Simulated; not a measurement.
MoS2, a slab with vacuum:

```
Mo S
1.0
     3.18413    0.00000    0.00000
    -1.59206    2.75753    0.00000
     0.00000    0.00000   17.33460
Mo S
1 2
Cartesian
  0.0000 0.0000 0.0000
  0.0000 1.8384 15.7833
  0.0000 1.8384 1.5513
```

Base run:

- Program: an electronic-structure code
- Functional: r2SCAN
- Potentials or basis: all-electron LAPW, scalar-relativistic
- Cutoff: 241 eV (chosen from the basis error)
- Basis error allowed: 0.002 eV/atom
- k mesh: 10 × 10 × 2
- Occupations: fermi-dirac, width 0.05 eV
- Spin: no spin polarisation

Its results: band gap on the k mesh 1.82 eV, indirect (least direct gap 2.03 eV); largest force 0.018 eV/Å.

Question: The run is repeated on the same cell with these changes: functional from r2SCAN to LDA. What comes out?

Answer: Band gap on the k mesh 1.73 eV, indirect (least direct gap 1.92 eV); largest force 0.390 eV/Å.

A k mesh can miss the band edges.

Wall-clock times with 3 atoms in the input: LDA band structure, 36 s; r2SCAN band structure, 40 s. They ran on 2 threads of Arm Neoverse V1. Each time covers all that its run computed. The hosts were shared with other jobs. The program was a development build.
